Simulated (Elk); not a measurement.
BAs: equation of state with PBEsol

**The experiment to reproduce.**

From “Basic Physical Properties of Cubic Boron Arsenide”, 2019, arxiv:1911.11281, for a bulk crystal of BAs: bulk modulus 148 GPa.

BAs:

```xyz
2
Lattice="0.0000 2.3885 2.3885 2.3885 0.0000 2.3885 2.3885 2.3885 0.0000" Properties=species:S:1:pos:R:3 pbc="T T T"
As    3.5827    3.5827    3.5827
B     0.0000    0.0000    0.0000
```

| Property | Result |
| --- | --- |
| Program | Elk 11.2.3 (patched build) |
| Task | equation of state |
| Functional | PBEsol |
| Potentials or basis | APW+lo converged |
| rgkmax | 10 |
| k mesh | 10 × 10 × 10 |
| Occupations | fermi-dirac, width 0.05 eV |
| Spin | no spin polarisation |

```
Equilibrium volume                      : 13.55 Å³/atom
Bulk modulus                            : 140 GPa
Pressure derivative of the bulk modulus : 4.1
```

Energy against volume, from the lowest point:
```tsv
volume (Å³/atom)	energy (meV/atom)
12.809	19.29
13.081	7.32
13.354	1.07
13.626	0.00
13.899	3.60
14.171	11.42
14.444	23.04
```

All runs of the series together: 25 min on 4 threads of Intel(R) Xeon(R) Processor @ 2.50GHz (Skylake/Cascade Lake), on a shared host.

A measured bulk modulus of BAs is 148 GPa (quoted in “Basic Physical Properties of Cubic Boron Arsenide”, 2019, arxiv:1911.11281); the calculated 140 GPa misses it by -5.2 %. The fit is for a static lattice scaled at fixed shape and fixed fractional positions.
